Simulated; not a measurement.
NaH₂N: do the settings matter for the field gradients?

Cell: a structure deposited in the COD whose atoms were relaxed with PBE, the cell held.

Space group Fddd:1 (No. 70); a = 8.0610, b = 8.9490, c = 10.4560 Å.

| site | Wyckoff | site symmetry | x | y | z |
| --- | --- | --- | --- | --- | --- |
| Na | 16g | ..2 | 0.5000 | 0.5000 | 0.8562 |
| H | 32h | 1 | 0.3190 | 0.4596 | 0.5679 |
| N | 16e | 2.. | 0.2379 | 0.5000 | 0.5000 |

One atom of each set is listed; the run and its k-mesh use a cell of 16 atoms with edges of 6.88, 6.60, 6.02 Å.

Reference run. All values are calculated (DFT, PBE, plane waves and PAW, scalar-relativistic, 420 eV cutoff, Γ-centred 6×6×6 k-points, Fermi–Dirac smearing 0.02 eV), not measured.

Problem. The input is changed as follows: `scf.algorithm`: not typed → direct_min; `basis.ecutrho_ratio`: not typed → 12. What happens to V_zz (10²¹ V/m²) and η?

Solution. 

```
site  V_zz reference  η reference  V_zz changed  η changed
  Na           -0.99         0.48         -0.99       0.49
   H            3.68         0.11          3.68       0.11
   N           -7.15         0.83         -7.14       0.83
```

No V_zz moves by more than 0.01.

Cost: of two timed runs behind this (inputs of 16 atoms), the shorter needed 71 s of wall time and the longer 85 s, on one thread of Intel Xeon Platinum 8375C (Ice Lake). Launch command: `dft run input.yaml --threads 1 --pin off --max-ram 3072MiB --backend cpu --events-out ev --progress --plain --runs-dir out`. The hosts were shared with other jobs. The program was a development build.
